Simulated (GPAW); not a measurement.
# LaSe (Fm-3m) in GPAW: notebook

The runs below take LaSe through single point, with PBE.

All numbers are computed with GPAW 26.7.0; they aren't measurements. Logs are shortened: lines on timing, memory, paths and dates and some standing lists are left out, and cuts for length are marked. The log counts tension as positive stress, the text compression.

## 1. The structure

The structure is cubic, space group Fm-3m (No. 225). Conventional cell: a = 6.060 Å, b = 6.060 Å, c = 6.060 Å, α = 90.00°, β = 90.00°, γ = 90.00°. La (site symmetry m-3m) is surrounded by 6 Se at 3.03 Å. Se (site symmetry m-3m) is surrounded by 6 La at 3.03 Å.

## 2. Single point, PBE

run.py

```python
from ase.dft.bandgap import bandgap
from ase.io import read, write
from ase.units import GPa
from gpaw import GPAW, PW

atoms = read('LaSe.xyz')

calc = GPAW(mode=PW(800),
            xc='PBE',
            kpts={'size': (8, 8, 8), 'gamma': True},
            occupations={'name': 'methfessel-paxton', 'order': 0, 'width': 0.028999999999999998},
            nbands=21,
            convergence={'density': 1e-05, 'energy': 1e-05},
            maxiter=150,
            txt='gpaw.txt')
atoms.calc = calc
energy = atoms.get_potential_energy()
forces = atoms.get_forces()
stress = atoms.get_stress()
calc.write('gs.gpw')
write('result.traj', atoms)
print(f'Energy: {energy:.6f} eV')
print('Forces (eV/A):')
print(forces.round(4))
print('Stress (GPa):', (stress / GPa).round(3))
print('Fermi level:', round(calc.get_fermi_level(), 4), 'eV')
print(f'Gap: {bandgap(calc)[0]:.4f} eV, direct: {bandgap(calc, direct=True)[0]:.4f} eV')
```

LaSe.xyz

```xyz
2
Lattice="0.0000000000 3.0300000000 3.0300000000 3.0300000000 0.0000000000 3.0300000000 3.0300000000 3.0300000000 0.0000000000" Properties=species:S:1:pos:R:3 pbc="T T T"
La     0.0000000000      0.0000000000      0.0000000000
Se     3.0300000000      3.0300000000      3.0300000000
```

Potentials or basis: GPAW PAW data sets (gpaw-data 1.2.1), pw.

Started as:

```
> OMP_NUM_THREADS=1 python run.py
```

gpaw.txt:

```text
__  _  _
 | _ |_)|_||  |
 |__||  | ||/\| - 26.7.0

Input parameters:
  mode=PW(ecut=800.0),
  convergence={'density': 1e-05, 'energy': 1e-05},
  kpts=MonkhorstPack(size=(8, 8, 8), gamma=True),
  maxiter=150,
  nbands=21,
  occupations=Occupations(name='methfessel-paxton', order=0, width=0.028999999999999998),
  xc=XC(name='PBE')

Diagonalizing LCAO Hamiltonian
Converting LCAO to pw mode

                Se

       La

Atoms  # Å, Bohr magnetons
|   | symbol |        x |        y |        z |    initial magnetic moments |
|---|--------|----------|----------|----------|-----------------------------|
| 0 |     La | 0.000000 | 0.000000 | 0.000000 | ( 0.0000,  0.0000,  0.0000) |
| 1 |     Se | 3.030000 | 3.030000 | 3.030000 | ( 0.0000,  0.0000,  0.0000) |

Unit cell  # Å
| periodic |        x |        y |        z |  lengths |    angles |
|----------|----------|----------|----------|----------|-----------|
|      yes | 0.000000 | 3.030000 | 3.030000 | 4.285067 | 60.000000 |
|      yes | 3.030000 | 0.000000 | 3.030000 | 4.285067 | 60.000000 |
|      yes | 3.030000 | 3.030000 | 0.000000 | 4.285067 | 60.000000 |

Number of symmetries: 48
Symmetry operations  # r_c * U_cc + t_c -> r_c
|    | kind |            matrix            |
|----|------|------------------------------|
|  0 |  σ   |  1, 0, 0,  1, 0,-1,  1,-1, 0 |
|  1 |  C2  |  1, 0, 0,  1,-1, 0,  1, 0,-1 |
|  2 |  E   |  1, 0, 0,  0, 1, 0,  0, 0, 1 |
|  3 |  σ   |  1, 0, 0,  0, 0, 1,  0, 1, 0 |
|  4 |  C4  |  1, 0,-1,  1, 0, 0,  1,-1, 0 |
|  5 |  S6  |  1, 0,-1,  1,-1, 0,  1, 0, 0 |
|  6 |  σ   |  1, 0,-1,  0, 1,-1,  0, 0,-1 |
|  7 |  C3  |  1, 0,-1,  0, 0,-1,  0, 1,-1 |
|  8 |  S6  |  1,-1, 0,  1, 0, 0,  1, 0,-1 |
|  9 |  C4  |  1,-1, 0,  1, 0,-1,  1, 0, 0 |
| 10 |  C3  |  1,-1, 0,  0,-1, 1,  0,-1, 0 |
| 11 |  σ   |  1,-1, 0,  0,-1, 0,  0,-1, 1 |
| 12 |  σ   |  0, 1, 0,  1, 0, 0,  0, 0, 1 |
| 13 |  C4  |  0, 1, 0,  0, 1,-1, -1, 1, 0 |
| 14 |  C3  |  0, 1, 0,  0, 0, 1,  1, 0, 0 |
| 15 |  S6  |  0, 1, 0, -1, 1, 0,  0, 1,-1 |
| 16 |  C2  |  0, 1,-1,  1, 0,-1,  0, 0,-1 |
| 17 |  σ   |  0, 1,-1,  0, 1, 0, -1, 1, 0 |
| 18 |  S4  |  0, 1,-1,  0, 0,-1,  1, 0,-1 |
| 19 |  C4  |  0, 1,-1, -1, 1, 0,  0, 1, 0 |
| 20 |  C3  |  0, 0, 1,  1, 0, 0,  0, 1, 0 |
| 21 |  σ   |  0, 0, 1,  0, 1, 0,  1, 0, 0 |
| 22 |  S6  |  0, 0, 1,  0,-1, 1, -1, 0, 1 |
| 23 |  C4  |  0, 0, 1, -1, 0, 1,  0,-1, 1 |
| 24 |  S4  |  0, 0,-1,  1, 0,-1,  0, 1,-1 |
| 25 |  C3  |  0, 0,-1,  0, 1,-1,  1, 0,-1 |
| 26 |  C2  |  0, 0,-1,  0,-1, 0, -1, 0, 0 |
| 27 |  S6  |  0, 0,-1, -1, 0, 0,  0,-1, 0 |
| 28 |  S4  |  0,-1, 1,  1,-1, 0,  0,-1, 0 |
| 29 |  C4  |  0,-1, 1,  0, 0, 1, -1, 0, 1 |
| 30 |  C2  |  0,-1, 1,  0,-1, 0,  1,-1, 0 |
| 31 |  σ   |  0,-1, 1, -1, 0, 1,  0, 0, 1 |
| 32 |  C3  |  0,-1, 0,  1,-1, 0,  0,-1, 1 |
| 33 |  S6  |  0,-1, 0,  0, 0,-1, -1, 0, 0 |
| 34 |  S4  |  0,-1, 0,  0,-1, 1,  1,-1, 0 |
| 35 |  C2  |  0,-1, 0, -1, 0, 0,  0, 0,-1 |
| 36 |  C2  | -1, 1, 0,  0, 1, 0,  0, 1,-1 |
| 37 |  S6  | -1, 1, 0,  0, 1,-1,  0, 1, 0 |
| 38 |  S4  | -1, 1, 0, -1, 0, 1, -1, 0, 0 |
| 39 |  C3  | -1, 1, 0, -1, 0, 0, -1, 0, 1 |
| 40 |  S6  | -1, 0, 1,  0, 0, 1,  0,-1, 1 |
| 41 |  C2  | -1, 0, 1,  0,-1, 1,  0, 0, 1 |
| 42 |  C3  | -1, 0, 1, -1, 1, 0, -1, 0, 0 |
| 43 |  S4  | -1, 0, 1, -1, 0, 0, -1, 1, 0 |
| 44 |  C2  | -1, 0, 0,  0, 0,-1,  0,-1, 0 |
| 45 |  i   | -1, 0, 0,  0,-1, 0,  0, 0,-1 |
| 46 |  σ   | -1, 0, 0, -1, 1, 0, -1, 0, 1 |
| 47 |  C2  | -1, 0, 0, -1, 0, 1, -1, 1, 0 |

BZ-sampling:
  Number of BZ points: 512
  Number of IBZ points: 29

  Monkhorst-Pack size: [8, 8, 8]
  Monkhorst-Pack shift: [0.0625, 0.0625, 0.0625]

K-points  # in reciprocal-cell coordinates
|     |                                coordinates |     weight |
|-----|--------------------------------------------|------------|
|   0 | (  0.00000000,   0.00000000,   0.00000000) | 0.00195312 |
|   1 | (  0.12500000,   0.12500000,   0.00000000) | 0.01171875 |
|   2 | (  0.12500000,   0.12500000,   0.12500000) | 0.01562500 |
|   3 | (  0.25000000,   0.12500000,   0.12500000) | 0.02343750 |
|   4 | (  0.25000000,   0.25000000,   0.00000000) | 0.01171875 |
|   5 | (  0.25000000,   0.25000000,   0.12500000) | 0.04687500 |
|   6 | (  0.25000000,   0.25000000,   0.25000000) | 0.01562500 |
|   7 | (  0.37500000,   0.25000000,  -0.37500000) | 0.04687500 |
|   8 | (  0.37500000,   0.25000000,   0.12500000) | 0.04687500 |
|   9 | (  0.37500000,   0.25000000,   0.25000000) | 0.04687500 |
| ... |                                            |            |
|  28 | (  0.50000000,   0.50000000,   0.50000000) | 0.00781250 |

Plane wave coefficients: 2884
Cutoff: 800.0 eV

Spin-components: 1 (collinear spins)
Bands:           21
Projectors:      13
Spin-degeneracy: 2
Datatype:        complex128

Parallelization:
  kpt:    1
  domain: 1
  band:   1

Density:
  Valence electrons: 17.0
  Components: 1
  Grid points: [28 28 28]
  Charge: 0.0  # |e|

Potential:
  Grid points: [28 28 28]

species:
  La:
    name:    Lanthanum
    Z:       57.0
    valence: 11
    core:    46
    charge:  0.0  # [|e|]
    compensation charges:
      type: gauss
      rc: 0.35  # [Å]
      lmax: 2
    cutoffs:
      filter: 1.17  # [Å]
      core: 2.19  # [Å]
    projectors
    | kind |    occ | energy [eV] | rcut [Å] |
    |------|--------|-------------|----------|
    |   5s |  2.000 |     -38.923 |    1.164 |
    |   6s |  2.000 |      -3.679 |    1.164 |
    |   5p |  6.000 |     -22.400 |    1.164 |
    |   6p |  0.000 |      -1.352 |    1.164 |
    |   5d |  1.000 |      -3.090 |    1.164 |
    |   4f |  0.000 |      -4.340 |    1.164 |
    |    d |        |      24.122 |    1.164 |
    |    f |        |      22.872 |    1.164 |

    Using partial waves for La as LCAO basis

  Se:
    name:    Selenium
    Z:       34.0
    valence: 6
    core:    28
    charge:  0.0  # [|e|]
    compensation charges:
      type: gauss
      rc: 0.27  # [Å]
      lmax: 2
    cutoffs:
      filter: 1.77  # [Å]
      core: 2.67  # [Å]
    projectors
    | kind |    occ | energy [eV] | rcut [Å] |
    |------|--------|-------------|----------|
    |   4s |  2.000 |     -17.277 |    0.847 |
    |   4p |  4.000 |      -6.512 |    1.005 |
    |    s |        |       9.935 |    0.847 |
    |    p |        |      20.699 |    1.005 |
    |    d |        |       0.000 |    0.847 |

    Using partial waves for Se as LCAO basis

Reference energy: -297216.654852  # eV

eigensolver:
  PPCG
  Converge bands: occupied
  niter=2

density mixing:
  MSR1-Mixer
  Pratt-step length: 0.05
  Maximum mixing coefficient: 0.75
  Old densities: 10
  SVD Regularization: 0.005
  Good broyden scale: 1.0
  Trust region scale: 1.0
  Backstep threshold: 4.0
  History deletion threshold: 6.0
  Fourier metric: weight=20.0, sigma=0.015

occupation numbers:
  Methfessel-Paxton:
    width: 0.0290  # eV
    order: 0

poisson solver:
  ecut: 6400.0  # eV

xc functional:
  name: PBE with 2 nearest neighbor stencil

convergence criteria:
- Maximum integral of absolute [dens]ity change: 1e-05 electrons / valence electron
- Maximum [total energy] change in last 3 cyles: 1e-05 eV / valence electron
- Maximum integral of absolute [eigenst]ate change: 4e-08 eV^2 / valence electron
maximum number of iterations: 150

SCF iterations
|iter     | |      energy | eigst |  dens |
|---------|-|-------------|-------|-------|
|iter:   1| |  -12.227287 | -0.44 |       |
|iter:   2| |  -12.216136 | -2.61 | -1.32 |
|iter:   3| |  -12.191385 | -1.88 | -1.35 |
|iter:   4| |  -12.192408 | -3.07 | -1.93 |
|iter:   5| |  -12.192106 | -3.71 | -2.25 |
|iter:   6| |  -12.192142 | -4.96 | -3.02 |
|iter:   7| |  -12.192143c| -6.69 | -3.65 |
|iter:   8| |  -12.192143c| -7.69c| -4.56 |
|iter:   9| |  -12.192143c| -8.02c| -4.99 |
|iter:  10| |  -12.192143c| -8.60c| -6.00c|

Converged in 10 steps
Energy contributions relative to reference atoms: (reference = -297216.654852)

Energy contributions:
  Kinetic:          24.402949
  Coulomb:         -21.238726
  Zero:             -0.597651
  External:          0.000000
  Xc:              -14.758355
  Entropy:          -0.000721
  Spinorbit:         0.000000
  ----------------------------
  Free energy:     -12.192503
  Extrapolated:    -12.192143

dipole moment: (-38.667906, -38.667906, -38.667906)  # |e|*Ang

Fermi level: 10.164
Eigenvalues  # (at kpt = [0.000, 0.000, 0.000])
| band index |      eig [eV] | occ [0-2] |
|------------|---------------|-----------|
|          0 |       -23.127 |     2.000 |
|          1 |        -6.712 |     2.000 |
|          2 |        -6.712 |     2.000 |
|          3 |        -6.712 |     2.000 |
|          4 |        -3.992 |     2.000 |
|          5 |         7.203 |     2.000 |
[... 8 lines left out ...]
|         14 |        11.366 |     0.000 |
|         15 |        11.962 |     0.000 |
|        ... |               |           |
|         20 |        12.410 |     0.000 |

No gap
No difference between direct/indirect transitions

Forces  # eV/Ang
|        x |        y |       z |
|----------|----------|---------|
| -0.00000 | -0.00000 | 0.00000 |  # La   0
|  0.00000 |  0.00000 | 0.00000 |  # Se   1

Stress tensor  # eV/Ang^3
|         x |         y |         z |
|-----------|-----------|-----------|
| -0.010875 | -0.000000 | -0.000000 |
| -0.000000 | -0.010875 |  0.000000 |
| -0.000000 |  0.000000 | -0.010875 |

# Writing to gs.gpw (mode='')
```

Run time: 35 s. Hardware: 1 thread of Arm Neoverse V1, shared host; peak memory 0.22 GiB.

What came out:

- Free energy: -12.1925 eV
- Pressure: 1.7 GPa
- Band gap on the k mesh: none (metal or under the smearing width)

Caveat: one-centre terms of the f shell are cut off.

## 3. Single point, PBE

Edit run.py of step 2 so:

```diff
@@ -5,3 +5,3 @@
 
-atoms = read('LaSe.xyz')
+atoms = read('POSCAR')
 
@@ -10,3 +10,3 @@
             kpts={'size': (8, 8, 8), 'gamma': True},
-            occupations={'name': 'methfessel-paxton', 'order': 0, 'width': 0.028999999999999998},
+            occupations={'name': 'methfessel-paxton', 'order': 0, 'width': 0.03},
             nbands=21,
```

POSCAR

```
LaSe
1.0
    0.0000000000      3.0300000000      3.0300000000
    3.0300000000      0.0000000000      3.0300000000
    3.0300000000      3.0300000000      0.0000000000
La Se
1 1
Direct
    0.0000000000      0.0000000000      0.0000000000
    0.5000000000      0.5000000000      0.5000000000
```

Potentials or basis: GPAW PAW data sets (gpaw-data 1.2.1), pw.

Started as:

```
> OMP_NUM_THREADS=1 python run.py
```

Wall time 35 s (1 thread of Arm Neoverse V1, shared host); peak memory 0.22 GiB.

It converged, with:

```
Free energy            : -12.1925 eV
Pressure               : 1.7 GPa
Band gap on the k mesh : none (metal or under the smearing width)
```

Levels at points of the mesh, in eV from the Fermi level:
| k point | band 5 | band 6 | band 7 | band 8 | band 9 | band 10 | band 11 | band 12 |
| --- | --- | --- | --- | --- | --- | --- | --- | --- |
| (0.00, 0.00, 0.00) | -14.16 | -2.96 | -2.96 | -2.96 | 0.10 | 0.10 | 0.10 | 0.99 |
| (0.50, 0.50, 0.00) | -13.99 | -3.75 | -3.15 | -3.15 | -1.79 | 1.50 | 1.50 | 1.60 |
| (0.50, 0.50, 0.50) | -12.83 | -5.65 | -4.50 | -4.50 | 0.98 | 1.35 | 1.35 | 1.65 |

Caveat: one-centre terms of the f shell are cut off. The run has no spin-orbit coupling, so splittings on La are missing.

## 4. Single point, PBE

Edit run.py of step 3 so:

```diff
@@ -10,3 +10,3 @@
             kpts={'size': (8, 8, 8), 'gamma': True},
-            occupations={'name': 'methfessel-paxton', 'order': 0, 'width': 0.03},
+            occupations={'name': 'methfessel-paxton', 'order': 0, 'width': 0.05},
             nbands=21,
```

POSCAR is that of step 3.

Started as:

```
> OMP_NUM_THREADS=1 python run.py
```

Wall time 35 s (1 thread of Arm Neoverse V1, shared host); peak memory 0.22 GiB.

The run converged. Its results:

* Free energy: -12.1932 eV
* Pressure: 1.7 GPa
* Band gap on the k mesh: none (metal or under the smearing width)

Levels at points of the mesh, in eV from the Fermi level:
```tsv
k point	band 5	band 6	band 7	band 8	band 9	band 10	band 11	band 12
(0.00, 0.00, 0.00)	-14.15	-2.96	-2.96	-2.96	0.10	0.10	0.10	0.99
(0.50, 0.50, 0.00)	-13.99	-3.75	-3.14	-3.14	-1.79	1.50	1.50	1.61
(0.50, 0.50, 0.50)	-12.83	-5.65	-4.49	-4.49	0.98	1.35	1.35	1.65
```

Caveat: one-centre terms of the f shell are cut off. The run has no spin-orbit coupling, so splittings on La are missing.

## 5. Overview

| smearing | gap on the mesh (eV) | pressure (GPa) |
| --- | --- | --- |
| gaussian 0.029 eV | none | 1.7 |
| gaussian 0.03 eV | none | 1.7 |
| gaussian 0.05 eV | none | 1.7 |

Alike in all rows: task single point; level PBE; potentials or basis GPAW PAW data sets (gpaw-data 1.2.1), pw; no spin polarisation; cell as given; k mesh 8 × 8 × 8; cutoff (eV) 800.

Every run on the cell as given and a fine mesh finds a metal.

Caveats: one-centre terms of the f shell are cut off.

Absolute energies hang on the potentials; compare differences alone.
